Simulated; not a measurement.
What does this script print? It uses an electronic-structure code through its Python package.

`sns.extxyz`
```text
4
Lattice="11.01513752 0.0 0.0 0.0 2.89129884 2.93997699 0.0 -2.89129884 2.93997699" Properties=species:S:1:pos:R:3 pbc="T T T"
Sn    1.46649637   -1.44564942    2.86539694
Sn    9.54864115    1.44564942    2.86539694
S     1.07666382    1.44564942    3.15567593
S     9.93847370   -1.44564942    3.15567593
```

Script `dscf_sns.py`:
```python
"""Promote one electron across the gap of SnS."""

import dft as az


def main() -> None:
    sns = az.Crystal.from_extxyz("sns.extxyz")

    ground = (
        sns.calculation()
        .functional("LDA")
        .kpoints(1, 1, 1)
        .occupations("fermi_dirac", width=0.01)
        .scf(extra_bands=4)
        .band_table()
    )
    excited = ground.excitation(hole_k=0, hole_band="v1", hole_track="overlap", particle_k=0, particle_band="c1", particle_track="overlap")
    low, high = ground.run().report, excited.run().report
    share = low["kweights"][0]
    top = round(low["n_electrons"] / 2)
    print("Kohn-Sham gap at the first k-point:", round(low["eigenvalues_ev"][0][top] - low["eigenvalues_ev"][0][top - 1], 3), "eV")
    print("energy difference per cell:", round(high["lagrangian_ev"] - low["lagrangian_ev"], 4), "eV; weight of the point", round(share, 4))
    print("per electron moved:", round((high["lagrangian_ev"] - low["lagrangian_ev"]) / share, 3), "eV")


if __name__ == "__main__":
    main()
```

```console
$ python dscf_sns.py
DeckWarning: basis.ecutwfc = 420 eV, auto-derived from the records' recommended cutoffs: set by Sn (normal level)
Kohn-Sham gap at the first k-point: 1.369 eV
energy difference per cell: 1.5455 eV; weight of the point 1.0
per electron moved: 1.546 eV
```
(Warnings from the package without file and line.)

Semilocal gaps usually lie well under measured ones. The cell holds layers, chains or clusters in vacuum, no bulk phase. The computed bands are complete only to about 3.2 eV above the Fermi level. Energy and stress may still move on a finer k-point mesh. This cell is a computed structure, which may not be the phase found in nature. Gaps and levels are Kohn-Sham values on a finite set of k-points, without spin-orbit coupling. One k-point of a small cell stands for a dense array of excitations, so this isn't the optical gap of the solid. It ran for 2.7 s on 1 thread of Arm Neoverse V1, on a shared host, peak memory 0.37 GiB.

(Lines on the test bed's own set-up are left out of the output.)
